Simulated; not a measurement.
# Si with Sn replacing Si — ¹¹⁹Sn Mössbauer parameters

Cell: a supercell of Si (space group Ia-3) built from an entry of the Crystallography Open Database (COD), with the ions relaxed around the defect (PBE).

```
Sn Si
1.0
    -3.31800    3.31800    9.95400
     6.63600   -6.63600    0.00000
     6.63600    6.63600   -6.63600
Sn Si
1 47
Direct
  0.13147 0.06547 0.09942
  0.13571 0.06652 0.60251
  0.47199 0.73698 0.10118
  0.47685 0.73783 0.60771
  0.79935 0.40070 0.10167
  0.80172 0.40069 0.60083
  0.16850 0.81381 0.15048
  0.16777 0.83308 0.65045
  0.50639 0.50651 0.14805
  0.50269 0.50109 0.65339
  0.82898 0.16876 0.15161
  0.83306 0.16617 0.64681
  0.27459 0.24706 0.99208
  0.26728 0.23841 0.50614
  0.60051 0.90351 0.99943
  0.60314 0.89864 0.50125
  0.93033 0.55764 0.99884
  0.93260 0.56919 0.50052
  0.09502 0.20818 0.26161
  0.09785 0.20004 0.74548
  0.43722 0.86196 0.25284
  0.43379 0.86768 0.75027
  0.77003 0.53716 0.25177
  0.76577 0.52907 0.75093
  0.52990 0.26721 0.39764
  0.52945 0.26341 0.89672
  0.86535 0.93363 0.39753
  0.82934 0.91233 0.87110
  0.20285 0.60395 0.40314
  0.19876 0.59805 0.90037
  0.16966 0.83520 0.35355
  0.16736 0.83281 0.85388
  0.49833 0.50010 0.34755
  0.49813 0.49852 0.85446
  0.83118 0.16778 0.35580
  0.83107 0.16401 0.84941
  0.40198 0.09849 0.00006
  0.39912 0.10277 0.49860
  0.73303 0.76387 0.99975
  0.73673 0.76217 0.49837
  0.06908 0.42583 0.00092
  0.06819 0.43412 0.49947
  0.23532 0.47184 0.25234
  0.23401 0.47118 0.74829
  0.56429 0.13340 0.25022
  0.56797 0.13798 0.74757
  0.90552 0.80653 0.25008
  0.90075 0.79867 0.74793
```

Atom numbers follow the list; atoms alike are taken as one site, whose name carries the number of the first.

Level of theory: DFT, PBE, plane waves and PAW, scalar-relativistic, 420 eV cutoff, Γ-centred 3×3×2 k-points, Fermi–Dirac smearing 0.01 eV.

Isomer shifts (against SnO₂) follow from the electron density at the nucleus, δ = α(ρ − ρ₀), with α = 0.099 mm s⁻¹ a₀³ and ρ₀ = 183191.44 a₀⁻³ from a line fitted to 8 measured compounds at this level of theory (rms miss 0.12 mm/s). ΔE_Q = ½eQV_zz(1 + η²/3)^½ with Q = -0.132 b for the 23.9 keV state.

(1) Where do the absorption lines lie?

Answers

(1) Sn (1 atom a cell): δ = 1.81, |ΔE_Q| = 0.27 mm/s, a doublet too narrow to resolve, seen as one line at 1.81 mm/s.

The run isn't spin-polarised, and a state with spin may lie lower. The defect repeats with the cell of 48 atoms, so it feels its images: sites between two images don't show the values beside a lone defect, and zeros or small values of η there can come from the images' arrangement. The defect cell has no gap above 0.1 eV on its mesh, so the values can hang on the smearing and the k-mesh. Without spin–orbit coupling (the program notes it for Sn) the gradients can shift by some per cent, and by up to a factor of two, as the program warns.

Cost: the run behind this (48 atoms in its input) took 8.7 min of wall time on one thread of Intel Xeon Platinum 8259CL (Skylake/Cascade Lake). Launch command: `dft run input.yaml --threads 1 --pin off --max-ram 3072MiB --backend cpu --events-out ev --progress --plain --runs-dir out`. The host was shared, so the time is rough. The program was a development build.
